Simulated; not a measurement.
All numbers below come from an electronic-structure code, DFT PBE, scalar-relativistic, plane waves, PAW. All cells share a 420 eV cutoff and Γ-centred k meshes spaced at most 0.3 Å⁻¹ (0.19 for metals, 2π included).

These are static lattice energies at zero pressure. The comparison covers the computed candidates alone. The k mesh leaves about 4 meV/atom of noise in metals. No run is spin-polarised.

3 distinct structures were compared, and 2 of them are shown here.

(1) Which of these relaxed structures of BaAs₂Pd₂ is the lowest in energy?
A.

```
Ba As Pd
1.0
    -2.26774    2.26774   10.47444
     2.26774   -2.26774   10.47444
     2.26774    2.26774  -10.47444
Ba As Pd
2 4 4
Direct
  0.12350 0.12350 0.00000
  0.87650 0.87650 0.00000
  0.25000 0.75000 0.50000
  0.43333 0.43333 0.00000
  0.56668 0.56668 0.00000
  0.75000 0.25000 0.50000
  0.50000 0.00000 0.50000
  0.69267 0.69267 0.00000
  0.00000 0.50000 0.50000
  0.30733 0.30733 0.00000
```

B.

```
Ba As Pd
1.0
     4.41246    0.00000    0.00000
     0.00000    4.41246    0.00000
     0.00000    0.00000    5.78294
Ba As Pd
1 2 2
Direct
  0.00000 0.00000 0.00000
  0.50000 0.50000 0.73169
  0.50000 0.50000 0.26831
  0.50000 0.00000 0.50000
  0.00000 0.50000 0.50000
```

## Answers

(1) A. The I4/mmm (No. 139) one; the other lies 16 meV/atom higher.

Run times: 8 of the runs behind this (PBE cell relaxation) needed 3.1 s to 7.4 min of wall time each (median 81 s), on 1 to 2 threads of various Arm Neoverse and Intel Xeon processors (where recorded). Launch command of the longest: `dft run input.yaml --threads 1 --pin off --max-ram 2560MiB --backend cpu --events-out ev --progress --plain --runs-dir out`. Some hosts were shared, and the program was a development build.
